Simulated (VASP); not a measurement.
# CuI (P6_3mc) in VASP: notebook

The runs below take CuI through band structure, with PBEsol, r2SCAN, TB-mBJ.

All numbers are computed with VASP 6.6.1; they aren't measurements. Logs are shortened: lines on timing, memory, paths and dates and some standing lists are left out, and cuts for length are marked.

## 1. The structure

The structure is hexagonal, space group P6_3mc (No. 186). Conventional cell: a = 4.310 Å, b = 4.310 Å, c = 7.090 Å, α = 90.00°, β = 90.00°, γ = 120.00°. I (site symmetry 3m) is surrounded by 4 Cu at 2.62 to 2.73 Å. Cu (site symmetry 3m) has 4 I at 2.62 to 2.73 Å as nearest neighbours.

Measurements of this composition are mostly on another form, of space group No. 216.

## 2. Band structure, PBEsol

Input file POSCAR:

```
CuI
1.0
    4.3100000000      0.0000000000      0.0000000000
   -2.1550000000      3.7325694903      0.0000000000
    0.0000000000      0.0000000000      7.0900000000
I Cu
2 2
Direct
    0.6666666667      0.3333333333      0.8850000000
    0.3333333333      0.6666666667      0.3850000000
    0.6666666667      0.3333333333      0.5000000000
    0.3333333333      0.6666666667      0.0000000000
```

Input file INCAR.step1:

```
SYSTEM = CuI
PREC = Accurate
ENCUT = 520
EDIFF = 1E-6
ISMEAR = 0
SIGMA = 0.02
LREAL = .False.
LASPH = .True.
NELM = 100
ALGO = Fast
ISIF = 2
LWAVE = .False.
LCHARG = .True.
LMAXMIX = 4
GGA = PS
NBANDS = 26
```

Input file KPOINTS.step1:

```
regular mesh
0
Gamma
  8 8 4
  0 0 0
```

Input file INCAR.step2:

```
SYSTEM = CuI
PREC = Accurate
ENCUT = 520
EDIFF = 1E-6
ISMEAR = 0
SIGMA = 0.05
LREAL = .False.
LASPH = .True.
NELM = 100
ALGO = Fast
ISIF = 2
LWAVE = .False.
LCHARG = .False.
LMAXMIX = 4
GGA = PS
NBANDS = 26
ICHARG = 11
```

Input file KPOINTS.step2:

```
path GMKGALHA,LM,KH
15
line-mode
reciprocal
 0.0000000000  0.0000000000  0.0000000000  G
 0.5000000000  0.0000000000  0.0000000000  M

 0.5000000000  0.0000000000  0.0000000000  M
 0.3333333333  0.3333333333  0.0000000000  K

 0.3333333333  0.3333333333  0.0000000000  K
 0.0000000000  0.0000000000  0.0000000000  G

 0.0000000000  0.0000000000  0.0000000000  G
 0.0000000000  0.0000000000  0.5000000000  A

 0.0000000000  0.0000000000  0.5000000000  A
 0.5000000000  0.0000000000  0.5000000000  L

 0.5000000000  0.0000000000  0.5000000000  L
 0.3333333333  0.3333333333  0.5000000000  H

 0.3333333333  0.3333333333  0.5000000000  H
 0.0000000000  0.0000000000  0.5000000000  A

 0.5000000000  0.0000000000  0.5000000000  L
 0.5000000000  0.0000000000  0.0000000000  M

 0.3333333333  0.3333333333  0.0000000000  K
 0.3333333333  0.3333333333  0.5000000000  H
```

Potentials or basis: VASP PAW PBE potentials, release 64 (I, Cu).

The run is started by

```
cat potpaw_PBE.64/I/POTCAR potpaw_PBE.64/Cu/POTCAR > POTCAR
cp INCAR.step1 INCAR
cp KPOINTS.step1 KPOINTS
mpirun -np 1 vasp_std > vasp.out
cp INCAR.step2 INCAR
cp KPOINTS.step2 KPOINTS
mpirun -np 1 vasp_std > vasp.out
```

OUTCAR:

```text
SYSTEM = CuI
   PREC = Accurate
   ENCUT = 520
   EDIFF = 1E-6
   ISMEAR = 0
   LREAL = .False.
   LASPH = .True.
   NELM = 100
   ISIF = 2
   GGA = PS
   ICHARG = 11

 ion  position               nearest neighbor table
   1  0.667  0.333  0.885-   4 2.62   4 2.62   4 2.62   3 2.73
   2  0.333  0.667  0.385-   3 2.62   3 2.62   3 2.62   4 2.73
   3  0.667  0.333  0.500-   2 2.62   2 2.62   2 2.62   1 2.73
   4  0.333  0.667  0.000-   1 2.62   1 2.62   1 2.62   2 2.73

  LATTYP: Found a hexagonal cell.
 ALAT       =     4.3100000000
 C/A-ratio  =     1.6450116009

  Lattice vectors:

 A1 = (   4.3100000000,   0.0000000000,   0.0000000000)
 A2 = (  -2.1550000000,   3.7325694903,   0.0000000000)
 A3 = (   0.0000000000,   0.0000000000,   7.0900000000)

Analysis of symmetry for initial positions (statically):
=====================================================================
 Subroutine PRICEL returns:
 Original cell was already a primitive cell.

 Routine SETGRP: Setting up the symmetry group for a
 hexagonal supercell.

 Subroutine GETGRP returns: Found 12 space group operations
 (whereof  6 operations were pure point group operations)
 out of a pool of 24 trial point group operations.

The static configuration has the point symmetry C_3v.
 The point group associated with its full space group is C_6v.

Analysis of symmetry for dynamics (positions and initial velocities):
=====================================================================
 Subroutine PRICEL returns:
 Original cell was already a primitive cell.

 Routine SETGRP: Setting up the symmetry group for a
 hexagonal supercell.

 Subroutine GETGRP returns: Found 12 space group operations
 (whereof  6 operations were pure point group operations)
 out of a pool of 24 trial point group operations.

The dynamic configuration has the point symmetry C_3v.
 The point group associated with its full space group is C_6v.

 Subroutine INISYM returns: Found 12 space group operations
 (whereof  6 operations are pure point group operations),
 and found     1 'primitive' translations

----------------------------------------------------------------------------------------

                                     Primitive cell

  volume of cell :     114.0595

  direct lattice vectors                    reciprocal lattice vectors
     4.310000000  0.000000000  0.000000000     0.232018561  0.133955979  0.000000000
    -2.155000000  3.732569490  0.000000000     0.000000000  0.267911958  0.000000000
     0.000000000  0.000000000  7.090000000     0.000000000  0.000000000  0.141043724

  length of vectors
     4.310000000  4.310000000  7.090000000     0.267911958  0.267911958  0.141043724

  position of ions in fractional coordinates (direct lattice)
     0.666666667  0.333333333  0.885000000
     0.333333333  0.666666667  0.385000000
     0.666666667  0.333333333  0.500000000
     0.333333333  0.666666667  0.000000000

  ion indices of the primitive-cell ions
   primitive index   ion index
                 1           1
                 2           2
                 3           3
                 4           4

----------------------------------------------------------------------------------------

 KPOINTS: path GMKGALHA,LM,KH

Interpolating k-points between supplied coordinates.

 Line segments in fractional coordinates (reciprocal lattice):
    0.000000  0.000000  0.000000  ...  0.500000  0.000000  0.000000
    0.500000  0.000000  0.000000  ...  0.333333  0.333333  0.000000
    0.333333  0.333333  0.000000  ...  0.000000  0.000000  0.000000
    0.000000  0.000000  0.000000  ...  0.000000  0.000000  0.500000
    0.000000  0.000000  0.500000  ...  0.500000  0.000000  0.500000
    0.500000  0.000000  0.500000  ...  0.333333  0.333333  0.500000
    0.333333  0.333333  0.500000  ...  0.000000  0.000000  0.500000
    0.500000  0.000000  0.500000  ...  0.500000  0.000000  0.000000
    0.333333  0.333333  0.000000  ...  0.333333  0.333333  0.500000

 Generated    15 points on each line segment, for a total of    135 k-points:

[... 52 lines left out ...]
      6       0.3963      2.00000
[... 18 lines left out ...]
     25      10.0688      0.00000
     26      11.3639      0.00000

 k-point     4 :       0.1071    0.0000    0.0000
  band No.  band energies     occupation
      1      -9.8301      2.00000
      2      -9.3440      2.00000
      3      -1.2601      2.00000
      4       0.2161      2.00000
      5       0.2870      2.00000
      6       0.3873      2.00000
[... 18 lines left out ...]
     25      10.2380      0.00000
     26      11.0320      0.00000

 k-point     5 :       0.1429    0.0000    0.0000
  band No.  band energies     occupation
      1      -9.7953      2.00000
      2      -9.3248      2.00000
      3      -1.2078      2.00000
      4       0.0804      2.00000
      5       0.1681      2.00000
      6       0.3775      2.00000
[... 18 lines left out ...]
     25      10.4649      0.00000
     26      10.7279      0.00000

 k-point     6 :       0.1786    0.0000    0.0000
  band No.  band energies     occupation
      1      -9.7525      2.00000
      2      -9.3022      2.00000
      3      -1.1452      2.00000
      4      -0.0774      2.00000
      5       0.0283      2.00000
      6       0.3676      2.00000
[... 427 lines left out ...]
 k-point    21 :       0.4405    0.1190    0.0000
  band No.  band energies     occupation
      1      -9.3252      2.00000
      2      -9.1739      2.00000
      3      -1.2856      2.00000
      4      -0.9612      2.00000
      5      -0.1058      2.00000
      6       0.1265      2.00000
[... 18 lines left out ...]
     25      11.2102      0.00000
     26      12.5452      0.00000

 k-point    22 :       0.4286    0.1429    0.0000
  band No.  band energies     occupation
      1      -9.3156      2.00000
      2      -9.1742      2.00000
      3      -1.2495      2.00000
      4      -0.9424      2.00000
      5      -0.1023      2.00000
      6       0.0652      2.00000
[... 18 lines left out ...]
     25      11.1438      0.00000
     26      12.3995      0.00000

 k-point    23 :       0.4167    0.1667    0.0000
  band No.  band energies     occupation
      1      -9.3046      2.00000
      2      -9.1750      2.00000
      3      -1.2076      2.00000
      4      -0.9220      2.00000
      5      -0.1233      2.00000
      6       0.0245      2.00000
[... 18 lines left out ...]
     25      11.1425      0.00000
     26      12.2064      0.00000

 k-point    24 :       0.4048    0.1905    0.0000
  band No.  band energies     occupation
      1      -9.2926      2.00000
      2      -9.1765      2.00000
      3      -1.1604      2.00000
      4      -0.9014      2.00000
      5      -0.1819      2.00000
      6       0.0205      2.00000
[... 18 lines left out ...]
     25      11.2530      0.00000
     26      12.1082      0.00000

 [... further k-points ...]

------------------------ aborting loop because EDIFF is reached ----------------------------------------

  FORCE on cell =-STRESS in cart. coord.  units (eV):
  Direction    XX          YY          ZZ          XY          YZ          ZX
  --------------------------------------------------------------------------------------
  -------------------------------------------------------------------------------------
  Total        2.2266073      2.2266073     -0.1632590      0.0000000      0.0000000      0.0000000
  in kB       31.2768354     31.2768354     -2.2932762      0.0000000      0.0000000      0.0000000
  external PRESSURE =      20.0867982 kB  Pullay stress =       0.0000000 kB

 VOLUME and BASIS-vectors are now :
 -----------------------------------------------------------------------------
  energy-cutoff  :      520.00
  volume of cell :      114.06
      direct lattice vectors                 reciprocal lattice vectors
     4.310000000  0.000000000  0.000000000     0.232018561  0.133955979  0.000000000
    -2.155000000  3.732569490  0.000000000     0.000000000  0.267911958  0.000000000
     0.000000000  0.000000000  7.090000000     0.000000000  0.000000000  0.141043724

 POSITION                                       TOTAL-FORCE (eV/Angst)
 -----------------------------------------------------------------------------------
      2.15500      1.24419      6.27465        -0.000000     -0.000000     -0.335292
     -0.00000      2.48838      2.72965        -0.000000     -0.000000     -0.335292
      2.15500      1.24419      3.54500        -0.000000      0.000000      0.335292
     -0.00000      2.48838      0.00000         0.000000     -0.000000      0.335292
 -----------------------------------------------------------------------------------
    total drift:                               -0.000000     -0.000000     -0.021301

  FREE ENERGIE OF THE ION-ELECTRON SYSTEM (eV)
  ---------------------------------------------------
  free  energy   TOTEN  =       -11.7783781497 eV

  energy  without entropy=      -11.7783781497  energy(sigma->0) =      -11.77837815
```

Run time: 5.8 min. Hardware: 1 thread of Intel Xeon Platinum 8259CL at 2.50GHz (Skylake/Cascade Lake), shared host; peak memory 0.46 GiB.

What came out:

| Property | Result |
| --- | --- |
| Band gap on the k mesh | 1.01 eV, direct |
| Band gap along the path | 1.01 eV, direct |

Levels at the corners of the path, in eV from the valence-band top:
```csv
point,band 16,band 17,band 18,band 19,band 20,band 21
Γ,-0.16,0.00,0.00,1.01,1.83,4.81
M,-1.44,-0.93,-0.77,2.58,2.80,3.99
M,-1.44,-0.93,-0.77,2.58,2.80,3.99
K,-1.29,-1.24,-1.24,3.42,4.24,4.24
K,-1.29,-1.24,-1.24,3.42,4.24,4.24
Γ,-0.16,0.00,0.00,1.01,1.83,4.81
Γ,-0.16,0.00,0.00,1.01,1.83,4.81
A,-0.32,-0.32,-0.32,2.14,2.14,5.17
A,-0.32,-0.32,-0.32,2.14,2.14,5.17
L,-1.13,-1.11,-1.11,2.47,2.47,3.83
L,-1.13,-1.11,-1.11,2.47,2.47,3.83
H,-1.52,-1.04,-1.04,3.17,3.17,5.04
H,-1.52,-1.04,-1.04,3.17,3.17,5.04
A,-0.32,-0.32,-0.32,2.14,2.14,5.17
L,-1.13,-1.11,-1.11,2.47,2.47,3.83
M,-1.44,-0.93,-0.77,2.58,2.80,3.99
K,-1.29,-1.24,-1.24,3.42,4.24,4.24
H,-1.52,-1.04,-1.04,3.17,3.17,5.04
```

Caveat: the log is that of the step along the path at fixed density, whose energy, stress, charges and moments have no meaning; the PAW data sets were made with another functional, which shifts forces and pressure a little; spin-orbit coupling is left out, which moves the levels of the heavy elements. As with any semilocal functional, this PBEsol gap is likely too small.

## 3. Band structure, r2SCAN

Input file INCAR:

```
SYSTEM = CuI
PREC = Accurate
ENCUT = 520
EDIFF = 1E-6
ISMEAR = 0
SIGMA = 0.02
LREAL = .False.
LASPH = .True.
NELM = 100
ALGO = Normal
ISIF = 2
LWAVE = .False.
LCHARG = .False.
LMAXMIX = 4
METAGGA = R2SCAN
LMIXTAU = .True.
NBANDS = 26
```

Input file KPOINTS:

```
regular mesh
0
Gamma
  8 8 4
  0 0 0
```

POSCAR is that of step 2.

Input file KPOINTS_OPT:

```
path GMKGALHA,LM,KH
15
line-mode
reciprocal
 0.0000000000  0.0000000000  0.0000000000  G
 0.5000000000  0.0000000000  0.0000000000  M

 0.5000000000  0.0000000000  0.0000000000  M
 0.3333333333  0.3333333333  0.0000000000  K

 0.3333333333  0.3333333333  0.0000000000  K
 0.0000000000  0.0000000000  0.0000000000  G

 0.0000000000  0.0000000000  0.0000000000  G
 0.0000000000  0.0000000000  0.5000000000  A

 0.0000000000  0.0000000000  0.5000000000  A
 0.5000000000  0.0000000000  0.5000000000  L

 0.5000000000  0.0000000000  0.5000000000  L
 0.3333333333  0.3333333333  0.5000000000  H

 0.3333333333  0.3333333333  0.5000000000  H
 0.0000000000  0.0000000000  0.5000000000  A

 0.5000000000  0.0000000000  0.5000000000  L
 0.5000000000  0.0000000000  0.0000000000  M

 0.3333333333  0.3333333333  0.0000000000  K
 0.3333333333  0.3333333333  0.5000000000  H
```

Potentials or basis: VASP PAW PBE potentials, release 64 (I, Cu).

The run is started by

```
cat potpaw_PBE.64/I/POTCAR potpaw_PBE.64/Cu/POTCAR > POTCAR
mpirun -np 1 vasp_std > vasp.out
```

Wall time 13 min (1 thread of Intel Xeon Platinum 8259CL at 2.50GHz (Skylake/Cascade Lake), shared host); peak memory 0.31 GiB.

The run converged. Its results:

| Item | Value |
| --- | --- |
| Free energy | -71.5429 eV |
| Pressure | -1.5 GPa |
| Largest force | 0.140 eV/Å |
| Band gap on the k mesh | 1.59 eV, direct |
| Band gap along the path | 1.59 eV, direct |

Forces in eV/Å, atoms in the order of the input:
```
I    0.000  0.000 -0.140
I    0.000  0.000 -0.140
Cu   0.000  0.000  0.140
Cu   0.000  0.000  0.140
```

Stress tensor (GPa, compression positive):
```
-1.23  0.00  0.00
 0.00 -1.23  0.00
 0.00  0.00 -2.01
```

Levels at the corners of the path, in eV from the valence-band top:
| point | band 16 | band 17 | band 18 | band 19 | band 20 | band 21 |
| --- | --- | --- | --- | --- | --- | --- |
| Γ | -0.17 | 0.00 | 0.00 | 1.59 | 2.29 | 5.21 |
| M | -1.43 | -0.91 | -0.76 | 2.91 | 3.25 | 4.30 |
| M | -1.43 | -0.91 | -0.76 | 2.91 | 3.25 | 4.30 |
| K | -1.26 | -1.21 | -1.21 | 3.69 | 4.66 | 4.66 |
| K | -1.26 | -1.21 | -1.21 | 3.69 | 4.66 | 4.66 |
| Γ | -0.17 | 0.00 | 0.00 | 1.59 | 2.29 | 5.21 |
| Γ | -0.17 | 0.00 | 0.00 | 1.59 | 2.29 | 5.21 |
| A | -0.32 | -0.32 | -0.32 | 2.64 | 2.64 | 5.57 |
| A | -0.32 | -0.32 | -0.32 | 2.64 | 2.64 | 5.57 |
| L | -1.12 | -1.10 | -1.10 | 2.86 | 2.86 | 4.20 |
| L | -1.12 | -1.10 | -1.10 | 2.86 | 2.86 | 4.20 |
| H | -1.48 | -1.04 | -1.04 | 3.60 | 3.60 | 5.35 |
| H | -1.48 | -1.04 | -1.04 | 3.60 | 3.60 | 5.35 |
| A | -0.32 | -0.32 | -0.32 | 2.64 | 2.64 | 5.57 |
| L | -1.12 | -1.10 | -1.10 | 2.86 | 2.86 | 4.20 |
| M | -1.43 | -0.91 | -0.76 | 2.91 | 3.25 | 4.30 |
| K | -1.26 | -1.21 | -1.21 | 3.69 | 4.66 | 4.66 |
| H | -1.48 | -1.04 | -1.04 | 3.60 | 3.60 | 5.35 |

Caveat: the PAW data sets were made with another functional, which shifts forces and pressure a little; spin-orbit coupling is left out, which moves the levels of the heavy elements. r2SCAN opens gaps a little over a GGA but as a rule still falls short of measured ones.

## 4. Band structure, TB-mBJ

POSCAR is that of step 3.

Input file INCAR.step1:

```
SYSTEM = CuI
PREC = Accurate
ENCUT = 520
EDIFF = 1E-5
ISMEAR = 0
SIGMA = 0.02
LREAL = .False.
LASPH = .True.
NELM = 100
ALGO = Normal
ISIF = 2
LWAVE = .True.
LCHARG = .False.
LMAXMIX = 4
NBANDS = 26
GGA = PE
```

Input file INCAR.step2:

```
SYSTEM = CuI
PREC = Accurate
ENCUT = 520
EDIFF = 1E-6
ISMEAR = 0
SIGMA = 0.02
LREAL = .False.
LASPH = .True.
NELM = 100
ALGO = Normal
ISIF = 2
LWAVE = .False.
LCHARG = .False.
LMAXMIX = 4
METAGGA = MBJ
NBANDS = 26
ISTART = 1
```

KPOINTS is that of step 3.

KPOINTS_OPT is that of step 3.

The run is started by

```
cat potpaw_PBE.64/I/POTCAR potpaw_PBE.64/Cu/POTCAR > POTCAR
cp INCAR.step1 INCAR
mpirun -np 1 vasp_std > vasp.out
cp INCAR.step2 INCAR
mpirun -np 1 vasp_std > vasp.out
```

Wall time 8.7 min (1 thread of Intel Xeon Platinum 8259CL at 2.50GHz (Skylake/Cascade Lake), shared host); peak memory 0.3 GiB.

It converged, with:

* Band gap on the k mesh: 2.16 eV, direct
* Band gap along the path: 2.16 eV, direct

Levels at the corners of the path, in eV from the valence-band top:
| point | band 15 | band 16 | band 17 | band 18 | band 19 | band 20 | band 21 | band 22 |
| --- | --- | --- | --- | --- | --- | --- | --- | --- |
| Γ | -0.48 | -0.17 | 0.00 | 0.00 | 2.16 | 2.70 | 5.30 | 5.30 |
| M | -1.18 | -1.15 | -0.70 | -0.62 | 3.22 | 3.54 | 4.42 | 5.84 |
| M | -1.18 | -1.15 | -0.70 | -0.62 | 3.22 | 3.54 | 4.42 | 5.84 |
| K | -1.19 | -0.99 | -0.95 | -0.95 | 3.94 | 4.80 | 4.80 | 6.54 |
| K | -1.19 | -0.99 | -0.95 | -0.95 | 3.94 | 4.80 | 4.80 | 6.54 |
| Γ | -0.48 | -0.17 | 0.00 | 0.00 | 2.16 | 2.70 | 5.30 | 5.30 |
| Γ | -0.48 | -0.17 | 0.00 | 0.00 | 2.16 | 2.70 | 5.30 | 5.30 |
| A | -0.26 | -0.26 | -0.26 | -0.26 | 3.06 | 3.06 | 5.56 | 5.56 |
| A | -0.26 | -0.26 | -0.26 | -0.26 | 3.06 | 3.06 | 5.56 | 5.56 |
| L | -0.90 | -0.90 | -0.89 | -0.89 | 3.22 | 3.22 | 4.31 | 4.31 |
| L | -0.90 | -0.90 | -0.89 | -0.89 | 3.22 | 3.22 | 4.31 | 4.31 |
| H | -1.16 | -1.16 | -0.85 | -0.85 | 3.85 | 3.85 | 5.51 | 5.51 |
| H | -1.16 | -1.16 | -0.85 | -0.85 | 3.85 | 3.85 | 5.51 | 5.51 |
| A | -0.26 | -0.26 | -0.26 | -0.26 | 3.06 | 3.06 | 5.56 | 5.56 |
| L | -0.90 | -0.90 | -0.89 | -0.89 | 3.22 | 3.22 | 4.31 | 4.31 |
| M | -1.18 | -1.15 | -0.70 | -0.62 | 3.22 | 3.54 | 4.42 | 5.84 |
| K | -1.19 | -0.99 | -0.95 | -0.95 | 3.94 | 4.80 | 4.80 | 6.54 |
| H | -1.16 | -1.16 | -0.85 | -0.85 | 3.85 | 3.85 | 5.51 | 5.51 |

Caveat: the PAW data sets were made with another functional, which shifts forces and pressure a little; spin-orbit coupling is left out, which moves the levels of the heavy elements.

## 5. For comparison

An earlier run on the cell as given: functional PBEsol; potentials or basis VASP PAW PBE potentials, release 64 (I, Cu); cutoff 520 eV; k mesh 7 × 7 × 4; occupations fermi-dirac, width 0.05 eV; no spin polarisation.

- Pressure: -3.1 GPa
- Largest force: 0.128 eV/Å
- Band gap on the k mesh: 1.01 eV, direct

## 6. Overview

```csv
task,level,k mesh,smearing,gap on the mesh (eV),pressure (GPa),largest force (eV/Å)
band structure,PBEsol,8 × 8 × 4,gaussian 0.02 eV,1.01,-,-
band structure,r2SCAN,8 × 8 × 4,gaussian 0.02 eV,1.59,-1.5,0.14
band structure,TB-mBJ,8 × 8 × 4,gaussian 0.02 eV,2.16,-,-
single point,PBEsol,7 × 7 × 4,fermi-dirac 0.05 eV,1.01,-3.1,0.13
```

Alike in all rows: potentials or basis VASP PAW PBE potentials, release 64 (I, Cu); no spin polarisation; cell as given; cutoff (eV) 520.

On the cell as given the gap runs from 1.01 eV (PBEsol) to 2.16 eV (TB-mBJ); the meshes differ, which moves gaps too.

Caveats: the PAW data sets were made with another functional, which shifts forces and pressure a little; spin-orbit coupling is left out, which moves the levels of the heavy elements.

Total energies depend on the potentials used, so only differences within one code and one set of settings carry meaning.
